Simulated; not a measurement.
# Two-dimensional strain map in ZnH$_{2}$O$_{2}$

Computed with an electronic-structure code, DFT LDA, scalar-relativistic, plane waves, PAW. The runs took a 420 eV cutoff, a Γ-centred 9×9×6 mesh and Gaussian smearing (0.05 eV). No spin polarisation. Energies are free energies at this smearing, counted from the undisturbed cell; pressure is positive in compression.

The undisturbed cell (as given, not relaxed at this level; it stands at -8.6 GPa, and it needn't be the usual structure):

```
Zn H O
1.0
     3.23932    0.00000    0.00000
    -1.61966    2.80534    0.00000
     0.00000    0.00000    4.51600
Zn H O
1 2 2
Cartesian
  0.0000 0.0000 0.0000
  1.6197 0.9351 2.4914
  0.0000 1.8702 2.0246
  1.6197 0.9351 3.4674
  0.0000 1.8702 1.0486
```

The cell holds layers and no dispersion correction was added, so their binding is poorly described.

The cell is strained by p along both x and y and by q along z, fractional coordinates fixed. Points are written (p, q). At -9 GPa the given cell is far from its own equilibrium, so these figures belong to a strongly strained crystal.

Energy above the undisturbed cell in meV/atom (a dash: not computed):

```
 p \ q  -0.080  -0.040  0.000  0.040  0.080
-0.080   129.3    44.8   12.3   21.9      ?
-0.040       ?    -1.6  -19.8    1.9      ?
 0.000    64.0     8.2    0.0   29.8   90.0
 0.040   106.5    59.0   57.4   92.3      ?
 0.080   180.2   138.4  141.0  179.1  245.1
```

Question: Fill in the withheld energies.

Answer: (-0.080, 0.080): 65.2; (-0.040, -0.080): 66.0; (-0.040, 0.080): 55.5; (0.040, 0.080): 156.3.

Timing: 25 of the runs behind this (LDA single point; inputs of 5 atoms) needed 2.3 to 3.3 s of wall time each (median 2.7 s), on one thread (processor not recorded). The program was a development build.
